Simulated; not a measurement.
CrB2:

```
Cr B
1.0
     2.97000    0.00000    0.00000
    -1.48500    2.57210    0.00000
     0.00000    0.00000    3.07000
Cr B
1 2
Cartesian
  0.0000 0.0000 0.0000
  1.4850 0.8574 1.5350
  0.0000 1.7147 1.5350
```

* Program: an electronic-structure code
* Task: relaxation of cell and atoms
* Functional: PBEsol
* Dispersion: D4
* Potentials or basis: built-in PAW
* Cutoff: 420 eV (not typed: the program's choice for these potentials)
* k mesh: 7 × 7 × 7
* Occupations: fermi-dirac, width 0.05 eV
* Spin: collinear spin, ferromagnetic start
* Starting moments: [3.0, 0.0, 0.0] μB

At the start: volume 7.82 Å³/atom.

Problem. Where does the relaxation end?

Solution. It ends after 10 steps and the volume is 7.22 Å³/atom (-7.7 %); space group P6/mmm (No. 191, to 0.05 Å); moment 0.44 μB per cell.

The path:
```
step  energy change (eV)  largest force (eV/Å)  volume (Å³)
   1              0.0000                0.0000        23.45
   2             -0.0676                0.0000        22.62
   3             -0.0997                0.0000        21.74
   4             -0.1032                0.0000        21.63
   5             -0.1052                0.0000        21.52
   6             -0.1078                0.0000        21.65
   7             -0.1078                0.0000        21.66
   8             -0.1062                0.0000        21.66
   9             -0.1062                0.0000        21.66
  10             -0.1062                0.0000        21.66
```

Final structure:
```cif
data_structure
_symmetry_space_group_name_H-M 'P 1'
_symmetry_Int_Tables_number 1
_cell_length_a 2.9583
_cell_length_b 2.9583
_cell_length_c 2.8572
_cell_angle_alpha 90.000
_cell_angle_beta 90.000
_cell_angle_gamma 120.000
_cell_volume 21.66
loop_
_atom_site_label
_atom_site_type_symbol
_atom_site_fract_x
_atom_site_fract_y
_atom_site_fract_z
_atom_site_occupancy
Cr1 Cr 0.00000 0.00000 0.00000 1
B1 B 0.66667 0.33333 0.50000 1
B2 B 0.33333 0.66667 0.50000 1
```

Caveat: the plane-wave basis is chosen anew once the cell has moved, so the energies of steps on either side of that aren't comparable; a cell with one magnetic atom can't hold antiferromagnetic order, which such compounds often take; pairwise dispersion overbinds metals, which lowers pressure and volume; the PAW data sets come from PBE, with cores solved anew for the run's functional, which leaves a small shift of forces and pressure.

The PBEsol+D4 cell relaxation behind this (3 atoms in its input) needed 26 s of wall time on 2 threads of Intel Xeon at 2.7 GHz, with a peak memory of 0.34 GiB. Command: `dft run input.yaml --threads 2 --pin off --max-ram 5632MiB --backend cpu --events-out ev --progress --plain --runs-dir out`. The host was shared, and the program was a development build.
